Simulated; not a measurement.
**Cr2FeO4 (Chromite): a series of runs**

A sequence of runs on Cr2FeO4 (Chromite), in the order made. Open shells can settle in several states, so each run is read by itself.

Method: DFT, PAW plane waves, pbe.

1 further run of the same task is left out (for a known fault of the program).

## Step 1: Starting point

Symmetry: Fd-3m, No. 227, cubic system. The conventional cell has a = 8.377 Å, b = 8.377 Å, c = 8.377 Å, α = 90.00°, β = 90.00°, γ = 90.00°. Cr (site symmetry -3m) has 6 O at 1.99 Å as nearest neighbours. Fe (site symmetry -43m) has 4 O at 2.00 Å as nearest neighbours. Around O (site symmetry 3m) lie 3 Cr at 1.99 Å and 1 Fe at 2.00 Å.

Structure file:

```cif
data_structure
_symmetry_space_group_name_H-M 'P 1'
_symmetry_Int_Tables_number 1
_cell_length_a 5.9231
_cell_length_b 5.9231
_cell_length_c 5.9231
_cell_angle_alpha 60.000
_cell_angle_beta 60.000
_cell_angle_gamma 60.000
_cell_volume 146.94
loop_
_atom_site_label
_atom_site_type_symbol
_atom_site_fract_x
_atom_site_fract_y
_atom_site_fract_z
_atom_site_occupancy
Cr1 Cr 0.12500 0.12500 0.12500 1
Cr2 Cr 0.62500 0.12500 0.12500 1
Cr3 Cr 0.12500 0.12500 0.62500 1
Cr4 Cr 0.12500 0.62500 0.12500 1
Fe1 Fe 0.75000 0.75000 0.75000 1
Fe2 Fe 0.50000 0.50000 0.50000 1
O1 O 0.88765 0.88765 0.88765 1
O2 O 0.91295 0.36235 0.36235 1
O3 O 0.88765 0.88765 0.33705 1
O4 O 0.36235 0.91295 0.36235 1
O5 O 0.33705 0.88765 0.88765 1
O6 O 0.36235 0.36235 0.36235 1
O7 O 0.88765 0.33705 0.88765 1
O8 O 0.36235 0.36235 0.91295 1
```

## Step 2: A run

Input file input.yaml:

```yaml
crystal:
  lattice:
    - [0.0, 4.18825, 4.18825]
    - [4.18825, 0.0, 4.18825]
    - [4.18825, 4.18825, 0.0]
  atoms:
    - { symbol: Cr, position: [0.125, 0.125, 0.125], spin: 3.0 }
    - { symbol: Cr, position: [0.625, 0.125, 0.125], spin: 3.0 }
    - { symbol: Cr, position: [0.125, 0.125, 0.625], spin: 3.0 }
    - { symbol: Cr, position: [0.125, 0.625, 0.125], spin: -3.0 }
    - { symbol: Fe, position: [0.75, 0.75, 0.75], spin: -4.0 }
    - { symbol: Fe, position: [0.5, 0.5, 0.5], spin: -4.0 }
    - { symbol: O, position: [0.88765, 0.88765, 0.88765] }
    - { symbol: O, position: [0.91295, 0.36235, 0.36235] }
    - { symbol: O, position: [0.88765, 0.88765, 0.33705] }
    - { symbol: O, position: [0.36235, 0.91295, 0.36235] }
    - { symbol: O, position: [0.33705, 0.88765, 0.88765] }
    - { symbol: O, position: [0.36235, 0.36235, 0.36235] }
    - { symbol: O, position: [0.88765, 0.33705, 0.88765] }
    - { symbol: O, position: [0.36235, 0.36235, 0.91295] }
  symmetry: { tolerance: 0.0003 }
hamiltonian:
  xc: pbe
  pseudopotentials: { kind: paw, paw: { folder: soft_1 } }
basis:
  ecutwfc: 420
magnetization:
  spin_polarized: true
scf:
  occupations: { method: fermi_dirac, width: 0.05 }
kpoints:
  mp_grid: { grid: [6, 6, 6], shift: [0, 0, 0] }
output:
  forces: true
  stress: true
  eigenvalues: true
```

Run with:

```console
> dft run input.yaml --threads 4 --pin off --max-ram 10240MiB --backend cpu --events-out ev --progress --plain --runs-dir out
```

Log, cut to the lines that bear on the results:

```text
Warning: RAYON_NUM_THREADS=4 ignored (pool sized by the plan → 4); use --threads N
[...]
Pseudopotentials: kind: paw
Pseudopotential: Cr, paw, valence charge 14, recommended cutoff 420 eV (normal), <dir>
Pseudopotential: Fe, paw, valence charge 16, recommended cutoff 420 eV (normal), <dir>
Pseudopotential: O, paw, valence charge 6, recommended cutoff 420 eV (normal), <dir>
Functional definition: PBE
[...]
Crystal: 14 atoms, lattice volume = 146.936 Å³
Basis set: ecut = 420 eV, 2837 PW (Γ), exchange–correlation on 80×80×80 points (8 copies of the dense FFT grid, shifted against one another)
Bands: 94, of which v1, the nominal top of the filled ones, is band 68 counted from 1 (67 counted from 0)
Symmetry: 12 space group operations
Space group: R-3m (ITA 166), of the structure as read, at distance tolerance 1.6e-3 Å
Magnetic group: BNS 166.97 (UNI 1327), of the structure as read, at distance tolerance 1.6e-3 Å
k-points: 32 of 216
[...]
Starting moments: Σ|m| = 20 μB on 6 of 14 sites
[...]
SCF iter   1: F=—  HF=-27014.580567 eV  |F-HF|=—  |Δ(HF+E_count)|=         —  Δρ=6.90e-2 (↑6.90e-2 ↓5.05e-2)  dr2=1.24e1  dr2_m=1.42e0  M=-2.000 μB ∫|m|=18.307 μB  β_m=0.30  ethr=3.10e-3  ⟨swp⟩=4.5  Hψ=18088  notcnv=0  defer=370
[...]
spin=Collinear: Kerker preconditioning applied to the charge; magnetization (m = ρ↑ − ρ↓) channel mixes plain (no charge-response kernel on spin).
[...]
SCF iter  14: F=-27015.466648 eV  HF=-27015.466648 eV  |F-HF|=1.28e-8  |Δ(HF+E_count)|=   1.94e-8  Δρ=1.85e-6 (↑1.85e-6 ↓1.84e-6)  dr2=1.99e-8  dr2_m=1.84e-10  M=-2.000 μB ∫|m|=19.008 μB  ethr=3.97e-11  ⟨swp⟩=8.5  Hψ=22357  notcnv=0
[...]
WARN: an SCF from ferrimagnetic starting moments (3.00, 3.00, 3.00, 3.00, -4.00, -4.00, 0.00, 0.00, 0.00, 0.00, 0.00, 0.00, 0.00, 0.00 Bohr magnetons, atom by atom) was not made, by what the run has read of turns of its moments that order reads lower: the deck asks for what bars it, or [...]
SCF converged after 14 iterations
Magnetization: -2.0000 μB (67.0000 up, 69.0000 down)
Absolute magnetization: 19.0242 μB (∫|ρ↑−ρ↓|, with the PAW one-centre terms)
Spin contamination: 8.4018 ħ² per cell (⟨S²⟩ above its minimum at these occupations)
[...]
Free energy (F): -27015.466648 eV
[...]
E sigma→0 (E₀):  -27015.420001 eV
Entropy (-TS):   -0.093294 eV (-6.664 meV/atom)
Fermi energy:    12.643177 eV
[...]
--- Forces (eV/Å), atoms counted from 1 ---
  atom   1  Cr     0.00000000     0.00000000    -0.00000000
  atom   2  Cr     0.00000000     0.00000000    -0.00000000
  atom   3  Cr     0.00000000    -0.00000000     0.00000000
  atom   4  Cr     0.00000000     0.00000000     0.00000000
  atom   5  Fe    -0.04565193     0.04565193    -0.04565193
  atom   6  Fe     0.04565193    -0.04565193     0.04565193
  atom   7  O     -0.24598957    -0.44450871    -0.24598957
  atom   8  O      0.24598957    -0.24598957    -0.44450871
[...]
--- Stress (GPa, compression-positive) ---
        1.487055       1.119676      -1.119676
        1.119676       1.487055       1.119676
       -1.119676       1.119676       1.487055
  P = ⅓ Tr σ = 1.4871 GPa (14.871 kbar)
--- Band table (eV; the first three rows and the last of 64) ---
[...]
```

Caution: the run may have ended on a state that is not the lowest.

Run time: 18 s. Hardware: 4 threads of Intel Xeon Platinum 8375C at 2.90GHz (Ice Lake), shared host; peak memory 1.2 GiB.

## Step 3: A run

Changes to input.yaml since step 2:

```diff
@@ -8,5 +8,5 @@
     - { symbol: Cr, position: [0.625, 0.125, 0.125], spin: 3.0 }
-    - { symbol: Cr, position: [0.125, 0.125, 0.625], spin: 3.0 }
+    - { symbol: Cr, position: [0.125, 0.125, 0.625], spin: -3.0 }
     - { symbol: Cr, position: [0.125, 0.625, 0.125], spin: -3.0 }
-    - { symbol: Fe, position: [0.75, 0.75, 0.75], spin: -4.0 }
+    - { symbol: Fe, position: [0.75, 0.75, 0.75], spin: 4.0 }
     - { symbol: Fe, position: [0.5, 0.5, 0.5], spin: -4.0 }
```

Run with:

```console
> dft run input.yaml --threads 4 --pin off --max-ram 10240MiB --backend cpu --events-out ev --progress --plain --runs-dir out
```

Log, cut to the lines that bear on the results:

```text
Warning: RAYON_NUM_THREADS=4 ignored (pool sized by the plan → 4); use --threads N
[...]
[... 5 set-up lines as earlier in the session ...]
[...]
Crystal: 14 atoms, lattice volume = 146.936 Å³
Basis set: ecut = 420 eV, 2837 PW (Γ), exchange–correlation on 80×80×80 points (8 copies of the dense FFT grid, shifted against one another)
Bands: 94, of which v1, the nominal top of the filled ones, is band 68 counted from 1 (67 counted from 0)
Symmetry: 4 space group operations
Space group: Imm2 (ITA 44), of the structure as read, at distance tolerance 1.6e-3 Å
Magnetic group: BNS 109.242 (UNI 902), of the structure as read, at distance tolerance 1.6e-3 Å
k-points: 46 of 216 (time reversal used)
[...]
Starting moments: Σ|m| = 20 μB on 6 of 14 sites
[...]
WARN: an SCF from ferrimagnetic starting moments (3.00, 3.00, 3.00, 3.00, -4.00, -4.00, 0.00, 0.00, 0.00, 0.00, 0.00, 0.00, 0.00, 0.00 Bohr magnetons, atom by atom) was not made, by what the run has read of turns of its moments that order reads lower: the deck asks for what bars it, or [...]
SCF converged after 21 iterations
Magnetization: -0.0001 μB (67.9999 up, 68.0001 down)
Absolute magnetization: 18.9488 μB (∫|ρ↑−ρ↓|, with the PAW one-centre terms)
Spin contamination: 8.9912 ħ² per cell (⟨S²⟩ above its minimum at these occupations)
[...]
Free energy (F): -27015.322409 eV
[...]
E sigma→0 (E₀):  -27015.259523 eV
Entropy (-TS):   -0.125772 eV (-8.984 meV/atom)
Fermi energy:    12.607415 eV
[...]
--- Forces (eV/Å), atoms counted from 1 ---
  atom   1  Cr     0.13303209     0.15892745     0.15892745
  atom   2  Cr     0.13303209    -0.15892745    -0.15892745
  atom   3  Cr     0.13307285     0.15897098    -0.15897098
  atom   4  Cr     0.13307285    -0.15897098     0.15897098
  atom   5  Fe     0.13828285    -0.00000000     0.00000000
  atom   6  Fe     0.13827088     0.00000000    -0.00000000
  atom   7  O     -0.44788936    -0.20965484    -0.20965484
  atom   8  O      0.24574589    -0.25603630    -0.25603630
[...]
--- Stress (GPa, compression-positive) ---
        1.397843       0.000000      -0.000000
        0.000000       1.962645       0.000007
       -0.000000       0.000007       1.962645
  P = ⅓ Tr σ = 1.7744 GPa (17.744 kbar)
--- Band table (eV; the first three rows and the last of 92) ---
[...]
```

Caution: the run may have ended on a state that is not the lowest.

Run time: 54 s. Hardware: 4 threads of Intel Xeon Platinum 8375C at 2.90GHz (Ice Lake), shared host; peak memory 1.3 GiB.

## Step 4: A run

Changes to input.yaml since step 3:

```diff
@@ -8,5 +8,5 @@
     - { symbol: Cr, position: [0.625, 0.125, 0.125], spin: 3.0 }
-    - { symbol: Cr, position: [0.125, 0.125, 0.625], spin: -3.0 }
-    - { symbol: Cr, position: [0.125, 0.625, 0.125], spin: -3.0 }
-    - { symbol: Fe, position: [0.75, 0.75, 0.75], spin: 4.0 }
+    - { symbol: Cr, position: [0.125, 0.125, 0.625], spin: 3.0 }
+    - { symbol: Cr, position: [0.125, 0.625, 0.125], spin: 3.0 }
+    - { symbol: Fe, position: [0.75, 0.75, 0.75], spin: -4.0 }
     - { symbol: Fe, position: [0.5, 0.5, 0.5], spin: -4.0 }
```

Run with:

```console
> dft run input.yaml --threads 4 --pin off --max-ram 10240MiB --backend cpu --events-out ev --progress --plain --runs-dir out
```

Log, cut to the lines that bear on the results:

```text
Warning: RAYON_NUM_THREADS=4 ignored (pool sized by the plan → 4); use --threads N
[...]
[... 5 set-up lines as earlier in the session ...]
[...]
Crystal: 14 atoms, lattice volume = 146.936 Å³
Basis set: ecut = 420 eV, 2837 PW (Γ), exchange–correlation on 80×80×80 points (8 copies of the dense FFT grid, shifted against one another)
Bands: 94, of which v1, the nominal top of the filled ones, is band 68 counted from 1 (67 counted from 0)
Symmetry: 48 space group operations
Space group: Fd-3m (ITA 227), of the structure as read, at distance tolerance 1.6e-3 Å
Magnetic group: BNS 227.128 (UNI 1630), of the structure as read, at distance tolerance 1.6e-3 Å
[...]
Spin contamination: 7.4582 ħ² per cell (⟨S²⟩ above its minimum at these occupations)
[...]
Free energy (F): -27015.493937 eV
[...]
E sigma→0 (E₀):  -27015.449611 eV
Entropy (-TS):   -0.088654 eV (-6.332 meV/atom)
Fermi energy:    12.678312 eV
[...]
--- Forces (eV/Å), atoms counted from 1 ---
  atom   1  Cr     0.00000000    -0.00000000    -0.00000000
  atom   2  Cr     0.00000000    -0.00000000     0.00000000
  atom   3  Cr     0.00000000    -0.00000000     0.00000000
  atom   4  Cr     0.00000000    -0.00000000     0.00000000
  atom   5  Fe    -0.00000000     0.00000000    -0.00000000
  atom   6  Fe    -0.00000000    -0.00000000    -0.00000000
  atom   7  O     -0.23899888    -0.23899888    -0.23899888
  atom   8  O      0.23899888    -0.23899888    -0.23899888
[...]
--- Stress (GPa, compression-positive) ---
        1.769634      -0.000000      -0.000000
        0.000000       1.769634       0.000000
       -0.000000       0.000000       1.769634
  P = ⅓ Tr σ = 1.7696 GPa (17.696 kbar)
--- Band table (eV; the first three rows and the last of 32) ---
[...]
```

It took 9.8 s on 4 threads of Intel Xeon Platinum 8375C at 2.90GHz (Ice Lake), shared host; peak memory 0.91 GiB.

## Step 5: A run

Changes to input.yaml since step 4:

```diff
@@ -9,4 +9,4 @@
     - { symbol: Cr, position: [0.125, 0.125, 0.625], spin: 3.0 }
-    - { symbol: Cr, position: [0.125, 0.625, 0.125], spin: 3.0 }
-    - { symbol: Fe, position: [0.75, 0.75, 0.75], spin: -4.0 }
+    - { symbol: Cr, position: [0.125, 0.625, 0.125], spin: -3.0 }
+    - { symbol: Fe, position: [0.75, 0.75, 0.75], spin: 4.0 }
     - { symbol: Fe, position: [0.5, 0.5, 0.5], spin: -4.0 }
@@ -36 +36,5 @@
   eigenvalues: true
+  write_density: true
+  write_potential: true
+  elf: true
+  volumetric_format: npy
```

Run with:

```console
> dft run input.yaml --threads 4 --pin off --max-ram 10240MiB --backend cpu --events-out ev --progress --plain --runs-dir out
```

Log, cut to the lines that bear on the results:

```text
Warning: RAYON_NUM_THREADS=4 ignored (pool sized by the plan → 4); use --threads N
[...]
[... 5 set-up lines as earlier in the session ...]
[...]
Crystal: 14 atoms, lattice volume = 146.936 Å³
Basis set: ecut = 420 eV, 2837 PW (Γ), exchange–correlation on 80×80×80 points (8 copies of the dense FFT grid, shifted against one another)
Bands: 94, of which v1, the nominal top of the filled ones, is band 68 counted from 1 (67 counted from 0)
Symmetry: 6 space group operations
Space group: R3m (ITA 160), of the structure as read, at distance tolerance 1.6e-3 Å
Magnetic group: BNS 160.65 (UNI 1295), of the structure as read, at distance tolerance 1.6e-3 Å
k-points: 32 of 216 (time reversal used)
[...]
Starting moments: Σ|m| = 20 μB on 6 of 14 sites
[...]
WARN: an SCF from ferrimagnetic starting moments (3.00, 3.00, 3.00, 3.00, -4.00, -4.00, 0.00, 0.00, 0.00, 0.00, 0.00, 0.00, 0.00, 0.00 Bohr magnetons, atom by atom) was not made, by what the run has read of turns of its moments that order reads lower: the deck asks for what bars it, or [...]
SCF converged after 18 iterations
Magnetization: 5.8479 μB (70.9239 up, 65.0761 down)
Absolute magnetization: 19.0116 μB (∫|ρ↑−ρ↓|, with the PAW one-centre terms)
Spin contamination: 6.5587 ħ² per cell (⟨S²⟩ above its minimum at these occupations)
[...]
Free energy (F): -27015.275600 eV
[...]
E sigma→0 (E₀):  -27015.212832 eV
Entropy (-TS):   -0.125537 eV (-8.967 meV/atom)
Fermi energy:    12.600396 eV
[...]
--- Forces (eV/Å), atoms counted from 1 ---
  atom   1  Cr     0.11182250     0.10210558     0.11182250
  atom   2  Cr     0.11182250    -0.11182250    -0.10210558
  atom   3  Cr    -0.10210558    -0.11182250     0.11182250
  atom   4  Cr     0.17702292    -0.17702292     0.17702292
  atom   5  Fe     0.08791745    -0.08791745     0.08791745
  atom   6  Fe     0.04493991    -0.04493991     0.04493991
  atom   7  O     -0.26764084    -0.20831176    -0.26764084
  atom   8  O      0.24704826    -0.24704826    -0.44039964
[...]
--- Stress (GPa, compression-positive) ---
        2.033914       1.187377      -1.187377
        1.187377       2.033914       1.187377
       -1.187377       1.187377       2.033914
  P = ⅓ Tr σ = 2.0339 GPa (20.339 kbar)
--- Band table (eV; the first three rows and the last of 64) ---
[...]
```

Caution: the run may have ended on a state that is not the lowest.

Run time: 40 s. Hardware: 4 threads of Intel Xeon Platinum 8375C at 2.90GHz (Ice Lake), shared host; peak memory 1.1 GiB.

Density in a lattice plane of the grid's cell (edges 5.92 and 5.92 Å, at 0.362 of the third edge), which holds O.

Ten even steps from ' ' (0.05 e/Å³) to '@' (8.12 e/Å³):
```
            ::++%%##==..            ..--++==::..
            ..==%%@@##--            ..--##@@**::
..            ..==**++--..            ::++%%##==
..              ....::::..              ..--==--
..                                        ......
                                                
                                                
                      ......                    
                        ::::::                  
            ......        ..::..      ......    
            ::--==--..                ..--==--..
..          ::**%%##==..              ::++%%%%==
--..        ..==%%@@**--              ..--##@@##
==..          ..--****--..              ..--++**
::..            ..::::::..                  ..::
                                                
                                                
                                                
            ......                              
          ..::--==::..              ........    
```
Columns run along the first of these edges and rows up along the second, over one cell in 24 and 20 even steps from the bottom left corner. Atoms in the plane (fractional): O at (0.91, 0.36), O at (0.36, 0.36), O at (0.89, 0.89), O at (0.36, 0.91).

ELF in the same plane.

Values, 12 rows by 12 columns:
```
0.67 0.11 0.23 0.79 0.43 0.64 0.71 0.12 0.20 0.78 0.61 0.70
0.80 0.33 0.06 0.52 0.81 0.77 0.80 0.30 0.06 0.56 0.78 0.61
0.77 0.39 0.04 0.09 0.38 0.58 0.53 0.25 0.04 0.12 0.56 0.78
0.27 0.14 0.04 0.05 0.10 0.13 0.13 0.12 0.08 0.04 0.06 0.20
0.10 0.09 0.14 0.32 0.19 0.18 0.31 0.29 0.12 0.25 0.30 0.12
0.17 0.10 0.36 0.77 0.78 0.29 0.20 0.31 0.13 0.53 0.80 0.71
0.75 0.17 0.32 0.80 0.58 0.79 0.29 0.18 0.13 0.58 0.77 0.64
0.75 0.47 0.11 0.68 0.58 0.58 0.78 0.19 0.10 0.38 0.81 0.43
0.80 0.53 0.09 0.20 0.68 0.80 0.77 0.32 0.05 0.09 0.52 0.79
0.39 0.23 0.09 0.09 0.11 0.32 0.36 0.14 0.04 0.04 0.06 0.23
0.10 0.10 0.23 0.53 0.47 0.17 0.10 0.09 0.14 0.39 0.33 0.11
0.13 0.10 0.39 0.80 0.75 0.75 0.17 0.10 0.27 0.77 0.80 0.67
```
Columns run along the first of these edges and rows up along the second, over one cell in 12 and 12 even steps from the bottom left corner. Atoms in the plane (fractional): O at (0.91, 0.36), O at (0.36, 0.36), O at (0.89, 0.89), O at (0.36, 0.91).

Both are smooth fields of the valence electrons: close to the nuclei they are not physical.

Spin density (up less down) in a lattice plane of the grid's cell (edges 5.92 and 5.92 Å, at 0.362 of the third edge), which holds O.

Values in e/Å³, 12 rows by 12 columns:
```
 0.01  0.03  0.02 -0.04 -0.11 -0.12 -0.01  0.03  0.02  0.01  0.09  0.06
 0.00  0.00  0.01 -0.01 -0.03 -0.02 -0.02  0.00  0.01  0.00  0.01  0.09
 0.01  0.00  0.00  0.00  0.00  0.01  0.00  0.00  0.00  0.00  0.00  0.01
 0.03  0.02  0.00  0.00 -0.02 -0.08 -0.13 -0.05 -0.01  0.00  0.01  0.02
 0.07  0.06  0.02  0.00 -0.01 -0.10 -0.54 -0.34 -0.05  0.00  0.00  0.03
 0.04  0.07  0.02 -0.02 -0.01 -0.02 -0.28 -0.54 -0.13  0.00 -0.02 -0.01
-0.01  0.02  0.01 -0.03 -0.14  0.01 -0.02 -0.10 -0.08  0.01 -0.02 -0.12
 0.02 -0.01 -0.01  0.00  0.02 -0.14 -0.01 -0.01 -0.02  0.00 -0.03 -0.11
-0.01 -0.01 -0.04 -0.03  0.00 -0.03 -0.02  0.00  0.00  0.00 -0.01 -0.04
 0.02  0.01 -0.02 -0.04 -0.01  0.01  0.02  0.02  0.00  0.00  0.01  0.02
 0.07  0.05  0.01 -0.01 -0.01  0.02  0.07  0.06  0.02  0.00  0.00  0.03
 0.04  0.07  0.02 -0.01  0.02 -0.01  0.04  0.07  0.03  0.01  0.00  0.01
```
Columns run along the first of these edges and rows up along the second, over one cell in 12 and 12 even steps from the bottom left corner. Atoms in the plane (fractional): O at (0.91, 0.36), O at (0.36, 0.36), O at (0.89, 0.89), O at (0.36, 0.91).

The highest ELF values outside the cores: 0.84 in the shell around O, 0.6 Å from O; 0.84 on the O–Cr line, 0.7 Å from O.

## Step 6: The runs at a glance

| step | level | volume (Å³/atom) | pressure (GPa) | largest spin moment (μB) | time |
| --- | --- | --- | --- | --- | --- |
| 2 | DFT, PAW plane waves, pbe | 10.495 | 1.5 | 3.12 | 18 s |
| 3 | DFT, PAW plane waves, pbe | 10.495 | 1.8 | 3.11 | 54 s |
| 4 | DFT, PAW plane waves, pbe | 10.495 | 1.8 | 3.09 | 9.8 s |
| 5 | DFT, PAW plane waves, pbe | 10.495 | 2.0 | 3.12 | 40 s |

Each row holds for the state that its run reached, which need not be the ground state, so the rows aren't joined into a trend here.
